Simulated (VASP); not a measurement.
# AgI in VASP 6.6.1, single-point calculation

INCAR

```
ISIF = 2
GGA = PE
LREAL = .FALSE.
NELMIN = 8
ENCUT = 520
EDIFF = 1E-7
LCHARG = .FALSE.
NELM = 120
LASPH = .TRUE.
ISMEAR = -4
SIGMA = 0.1
NBANDS = 16
PREC = Accurate
IBRION = -1
LWAVE = .FALSE.
NSW = 0
```

KPOINTS

```
KPOINTS created by Atomic Simulation Environment
0
Gamma
8 8 8
0 0 0
```

POSCAR

```
Ag I
 1.0000000000000000
    -0.0000000000000000    3.0625565718549876    3.0625565718549876
     3.0625565718549876   -0.0000000000000000    3.0625565718549876
     3.0625565718549876    3.0625565718549876   -0.0000000000000000
 Ag  I
   1   1
Cartesian
 -0.0000000000000000  0.0000000000000000 -0.0000000000000000
  3.0625565718549876  3.0625565718549876  3.0625565718549876
```

The recommended PBE PAW datasets give the neutral cell 18 valence electrons.

Command

```
mpirun -np 1 vasp_std
```

Task: Predict the outcome of this run.

Result: It converged. Results: gap between bands v and c on the k mesh 0.68 eV; least direct gap on the k mesh 2.34 eV; pressure 0.5 GPa. Band v is the last that the valence electrons fill when counted band by band, and c is the next.

OSZICAR

```
N       E                     dE             d eps       ncg     rms          rms(c)
DAV:   1     0.885511425648E+02    0.88551E+02   -0.78432E+03   944   0.965E+02
DAV:   2    -0.171510289155E+01   -0.90266E+02   -0.84293E+02  1152   0.199E+02
DAV:   3    -0.465569599972E+01   -0.29406E+01   -0.29355E+01  1160   0.368E+01
DAV:   4    -0.469188594765E+01   -0.36190E-01   -0.36189E-01  1344   0.397E+00
DAV:   5    -0.469237575645E+01   -0.48981E-03   -0.48981E-03  1192   0.358E-01    0.516E+00
DAV:   6    -0.460105743419E+01    0.91318E-01   -0.21138E-01  1104   0.654E+00    0.380E+00
DAV:   7    -0.459932054001E+01    0.17369E-02   -0.39658E-02   976   0.124E+00    0.152E+00
DAV:   8    -0.459932315437E+01   -0.26144E-05   -0.29548E-03  1216   0.492E-01    0.312E-01
DAV:   9    -0.459937064249E+01   -0.47488E-04   -0.36525E-04  1104   0.222E-01    0.719E-02
DAV:  10    -0.459937021096E+01    0.43153E-06   -0.23668E-05  1184   0.604E-02    0.209E-02
DAV:  11    -0.459937829284E+01   -0.80819E-05   -0.19185E-05  1080   0.361E-02    0.185E-02
DAV:  12    -0.459937748435E+01    0.80849E-06   -0.17638E-06  1024   0.126E-02    0.113E-02
DAV:  13    -0.459937743868E+01    0.45671E-07   -0.20401E-07  1184   0.278E-03
   1 F= -.45993774E+01 E0= -.45993774E+01  d E =0.000000E+00
```

On sound settings PBE gives a gap of 0.68 eV on its mesh and a pressure of 0.5 GPa for the intended cell.

Timing: the VASP run behind this (2 atoms in its input) took 22 s of wall time on one MPI rank of Intel Xeon Platinum 8488C. The host was shared, so the time is rough.
